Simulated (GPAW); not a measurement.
Crystal: TaS2.

```
Ta S
1.0
     3.35000    0.00000    0.00000
    -1.67500    2.90119    0.00000
     0.00000    0.00000    5.86000
Ta S
1 2
Direct
  0.00000 0.00000 0.00000
  0.66667 0.33333 0.75000
  0.33333 0.66667 0.25000
```

* Program: GPAW 26.7.0
* Task: relaxation of cell and atoms
* Functional: PBEsol
* Potentials or basis: PAW data sets generated in the run's folder for this functional
* Cutoff: 600 eV
* Basis: pw
* k mesh: 9 × 9 × 5
* Occupations: fermi-dirac, width 0.05 eV
* Spin: no spin polarisation

At the start: pressure 4.7 GPa; volume 18.98 Å³/atom.

How do energy, volume and symmetry change on relaxing?

Over 7 steps the energy falls by 23.8 meV/atom and the volume is 18.95 Å³/atom (-0.2 %); space group P-3m1 (No. 164, to 0.05 Å).

The path:
```csv
step,energy change (eV),largest force (eV/Å),pressure (GPa),volume (Å³)
1,0.0000,1.0355,4.68,56.95
2,-0.0384,0.6300,2.12,57.41
3,-0.0617,0.0691,-1.17,57.93
4,-0.0637,0.0243,-1.28,57.86
5,-0.0705,0.0804,-0.90,57.20
6,-0.0714,0.0361,-0.32,56.92
7,-0.0715,0.0021,-0.03,56.84
```

Final structure:
```yaml
crystal:
  lattice:
    - [3.32012, 0.00000, 0.00000]
    - [-1.66006, 2.87531, 0.00000]
    - [0.00000, 0.00000, 5.95382]
  atoms:
    - { symbol: Ta, position: [0.00000, 0.00000, 0.00000] }
    - { symbol: S, position: [0.66667, 0.33333, 0.74100] }
    - { symbol: S, position: [0.33333, 0.66667, 0.25900] }
```

Caveat: the real-space grid changes only in steps as the cell moves; this functional lacks dispersion, which binds the layers, so the pressure and a relaxed spacing across them are unreliable.

The PBEsol cell relaxation behind this (3 atoms in its input) took 4.2 min of wall time on one thread of Arm Neoverse V1. The host was shared with other jobs, which can slow a run.
